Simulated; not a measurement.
# Ti$_{3}$Nb: what symmetry allows forces and stress to be

```yaml
crystal:
  lattice:
    - [4.24801, 0.24801, -0.11702]
    - [0.24801, 4.24801, 0.11702]
    - [-0.11702, 0.11702, 4.32080]
  atoms:
    - { symbol: Ti, position: [0.98086, 0.48945, 0.45934] }
    - { symbol: Ti, position: [0.48945, 0.98086, 0.54066] }
    - { symbol: Ti, position: [0.50926, 0.50926, 0.00000] }
    - { symbol: Nb, position: [0.02042, 0.02042, 0.00000] }
```

Level of theory: DFT PBE, scalar-relativistic, plane waves, PAW.

Settings: cutoff 420 eV, Γ-centred mesh 10×10×8 on the computed 4-atom cell, Gaussian smearing of 0.10 eV; no spin polarisation.

This distorted cell has space group C2, with 2 operations.

Q: Without a calculation: in which directions can each atom feel a force?

A: A force must be left unchanged by every operation that keeps its atom in place, so it lies in the space that those operations leave fixed. Atoms that the group maps onto each other feel forces of one size.
```json
{"atom": "Ti1", "site symmetry": "1", "operations at the site": "1", "equivalent to atom": "1", "allowed force (Cartesian)": "any direction"}
{"atom": "Ti2", "site symmetry": "1", "operations at the site": "1", "equivalent to atom": "1", "allowed force (Cartesian)": "any direction"}
{"atom": "Ti3", "site symmetry": "2", "operations at the site": "2", "equivalent to atom": "3", "allowed force (Cartesian)": "along (0.71, 0.71, 0.00)"}
{"atom": "Nb4", "site symmetry": "2", "operations at the site": "2", "equivalent to atom": "4", "allowed force (Cartesian)": "along (0.71, 0.71, 0.00)"}
```

That leaves 5 independent force components of 12, tied by 1 condition that the forces sum to zero, so 4 remain. A relaxation in this cell that keeps the symmetry moves the atoms in these directions alone.

Q: And the stress tensor?

A: It must be invariant under the point group, which leaves 4 independent components: xx = yy. Further linear relations between components hold in this frame.

Q: Do the computed values obey this?

A: Yes. Forces (eV/Å):
```
Ti1  0.526  0.088  0.707
Ti2  0.088  0.526 -0.707
Ti3 -0.225 -0.225  0.000
Nb4 -0.389 -0.389  0.000
```

Stress (GPa, compression positive, xx yy zz yz xz xy): -8.91 -8.91 -7.36 -2.82 2.82 -4.42. The program imposes the same operations on density, forces and stress, so this confirms the analysis and is no independent test of the calculation.

Timing: the PBE single point behind this (4 atoms in its input) needed 1.8 min (wall time) on one thread (processor not recorded). Command: `dft run input.yaml --threads 1 --pin off --max-ram 1331MiB --backend cpu --events-out ev --progress --plain --runs-dir out`. The program was a development build.
